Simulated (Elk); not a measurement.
Momentum density of TiPbO₃ (Pm-3m)

```
Ti Pb O
1.0
     3.96390    0.00000    0.00000
     0.00000    3.96390    0.00000
     0.00000    0.00000    3.96390
Ti Pb O
1 1 3
Direct
  0.50000 0.50000 0.50000
  0.00000 0.00000 0.00000
  0.00000 0.50000 0.50000
  0.50000 0.00000 0.50000
  0.50000 0.50000 0.00000
```

Level of theory, where no other is named: LDA, all-electron APW+lo in Elk 11.2.3 with local patches, scalar-relativistic. k mesh 6×6×6, Fermi-Dirac smearing of 0.027 eV, RKmax 7.5. Cell and positions are as listed in the database, not relaxed.

The momentum density of the 44 electrons in bands (cores left out) is summed up to 8 bohr⁻¹ and integrated over planes: J(p) = ∬ ρ(p) d²p⊥, in electrons a cell per bohr⁻¹, impulse approximation, no correlation correction.

(1) What are the directional profiles (Cartesian directions)?

(2) How many electrons have |p| along the first direction under 4 bohr⁻¹, and how large is the anisotropy?

(3) What does TB-mBJ change at p = 0?

Results:

(1) 

```csv
p (bohr⁻¹),J[100],J[110],J[111]
0.00,16.576,16.388,16.303
0.25,16.018,15.846,15.837
0.50,14.572,14.374,14.443
0.75,11.999,12.122,12.140
1.00,8.889,9.345,9.328
1.25,6.649,6.868,6.766
1.50,5.215,4.986,4.988
1.75,3.715,3.544,3.635
2.00,2.646,2.617,2.661
2.25,1.927,1.986,1.977
2.50,1.365,1.479,1.429
2.75,1.009,1.020,1.008
3.00,0.756,0.701,0.727
3.25,0.563,0.520,0.533
3.50,0.382,0.396,0.386
3.75,0.283,0.296,0.286
4.00,0.213,0.217,0.219
```

(2) Twice the area under J[100] is 42.19 (the cutoff trims the planes, and the coarse grid in p adds an error of a per cent or so) of 44; the rest lies at higher momentum, in the tails that orthogonality to the cores and any tightly bound shells give, or beyond the cutoff. Against J[100], the largest difference is J[110] − J[100] near p = 1.00, 0.456, or 2.8 % of J(0).

(3) J[100](0) goes from 16.576 to 16.318.

Keep in mind: no spin-orbit coupling on heavy atoms; the listed cell is idealised, measured hot or off later refinements; cubic perovskites of this kind tilt or polarise below some temperature, which these cells can't show; this read-out of Elk was held against a second program or published values on a few crystals only; momentum cutoff trims the tails of tight shells.

Two timed runs behind this (inputs of 5 atoms) took 2 min of wall time each, on 2 threads of Arm Neoverse V1. Launch command: `OMP_NUM_THREADS=2 elk`. The hosts were shared, so the times are rough.
